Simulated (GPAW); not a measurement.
Here is a GPAW 26.7.0 calculation.

Contents of run.py:

```python
from ase import Atoms
from ase.eos import EquationOfState
from ase.io import Trajectory
from ase.units import GPa
from gpaw import GPAW, PW, setup_paths

setup_paths.insert(0, '.')

atoms = Atoms(['Sn', 'Sn'],
              cell=[[-2.9401404553, 2.9401404553, 1.5993019889],
                    [2.9401404553, -2.9401404553, 1.5993019889],
                    [2.9401404553, 2.9401404553, -1.5993019889]],
              scaled_positions=[[0.0, 0.0, 0.0],
                                [0.75, 0.25, 0.5]],
              pbc=True)

traj = Trajectory('eos.traj', 'w')
volumes, energies = [], []
for x in [0.94, 0.96, 0.98, 1.0, 1.02, 1.04, 1.06]:
    a = atoms.copy()
    a.set_cell(atoms.cell * x**(1 / 3), scale_atoms=True)
    calc = GPAW(mode=PW(600),
                xc='LDA',
                kpts={'size': (7, 7, 7), 'gamma': True},
                occupations={'name': 'fermi-dirac', 'width': 0.05},
                nbands=24,
                convergence={'density': 1e-05, 'energy': 1e-05},
                maxiter=150,
                txt=f'eos-{x:.2f}.txt')
    a.calc = calc
    energies.append(a.get_potential_energy(force_consistent=True))
    volumes.append(a.get_volume())
    p = -a.get_stress()[:3].mean() / GPa
    calc.write(f'eos-{x:.2f}.gpw')
    traj.write(a)
    print(f'{x:.2f} {volumes[-1]:10.4f} A^3 {energies[-1]:14.6f} eV {p:9.3f} GPa', flush=True)

v0, e0, B = EquationOfState(volumes, energies, eos='birchmurnaghan').fit()
print(f'V0 = {v0:.4f} A^3, E0 = {e0:.6f} eV, B0 = {B / GPa:.2f} GPa')
```

Potentials or basis: PAW data sets generated in the run's folder for this functional, pw.

Run with:

```sh
$ gpaw-setup -f LDA Sn
$ OMP_NUM_THREADS=1 python run.py
```

Problem. What does it give for the bulk modulus at fixed shape and positions?

Solution. 60 GPa (rough).

Problem. Estimate the equilibrium volume.

Solution. 25.97 Å³/atom (rough: see the caveat).

Energy against volume, from the lowest point:
```
volume (Å³/atom)  energy (meV/atom)
          25.991               0.00
          26.544               2.29
          27.097               8.47
          27.650              18.09
          28.203              30.78
          28.756              46.18
          29.309              63.98
```

Caveat: the minimum lies near or beyond the end of the volumes run; the cell was scaled at fixed shape and fractional positions, which overstates the stiffness of a crystal with free parameters, most of all of layers and chains.

Cost: a run of the LDA equation of state behind this (2 atoms in its input) took 4.1 min of wall time on one thread of Intel Xeon Platinum 8259CL (Skylake/Cascade Lake). The host was shared, so the time is rough.
